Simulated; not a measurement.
GdTiGe

```yaml
crystal:
  lattice:
    - [4.06900, 0.00000, 0.00000]
    - [0.00000, 4.06900, 0.00000]
    - [0.00000, 0.00000, 7.72500]
  atoms:
    - { symbol: Gd, position: [0.50000, 0.00000, 0.65200] }
    - { symbol: Gd, position: [0.00000, 0.50000, 0.34800] }
    - { symbol: Ti, position: [0.00000, 0.00000, 0.00000] }
    - { symbol: Ti, position: [0.50000, 0.50000, 0.00000] }
    - { symbol: Ge, position: [0.50000, 0.00000, 0.23700] }
    - { symbol: Ge, position: [0.00000, 0.50000, 0.76300] }
```

Atoms are numbered in the order listed.

The cell is COD entry 1522057, as deposited and not checked against the literature; nothing was relaxed.

Semilocal functionals without a Hubbard term describe localised f shells poorly; where the shell is localised, the real material differs.

Other magnetic orders may lie lower; this is the state that the run reached.

No spin–orbit coupling, which matters for the heavy atoms here.

All numbers are computed: DFT, PBE, all-electron LAPW, scalar-relativistic; DFT, PBE, PAW with the program's default frozen-core files, scalar-relativistic.

For LAPW: a Γ-centred 7×7×4 k mesh, Fermi–Dirac smearing of 0.08 eV, basis error target 1 meV/atom, spin-polarised from start moments Gd1 7, Gd2 7 μB. PAW takes a cutoff of 420 eV at this cell. The runs share mesh, smearing and spin set-up. Values come from LAPW unless marked.

* Pressure at this cell: 0.87 GPa
* Band gap: none: bands cross the Fermi level, a metal
* Stress xx, yy, zz (compression positive): 0.69, 0.69, 1.24 GPa
* Largest force: 0.026 eV/Å on Ge5
* Moment of the cell: 13.89 μB
* Moments in the spheres: Gd1 7.22, Ti3 -0.50, Ge5 -0.03 μB
* Density of states at the Fermi level (0.2 eV bin): 4.06 states/eV per cell
* Löwdin charges (with 0.29 e of the cell spilling out of the atomic basis, so their sizes and signs hang on that basis): Gd1 0.23, Ti3 0.57, Ge5 -0.66 e
* Bader charges (from the PAW run): Gd1 +1.18, Ti3 +0.74, Ge5 -1.91 e
* Volume per atom: 21.32 Å³

Time and hardware: of two timed runs behind this (inputs of 6 atoms), the shorter took 59 s of wall time and the longer 3.2 min, on 2 threads (processor not recorded). The program was a development build.
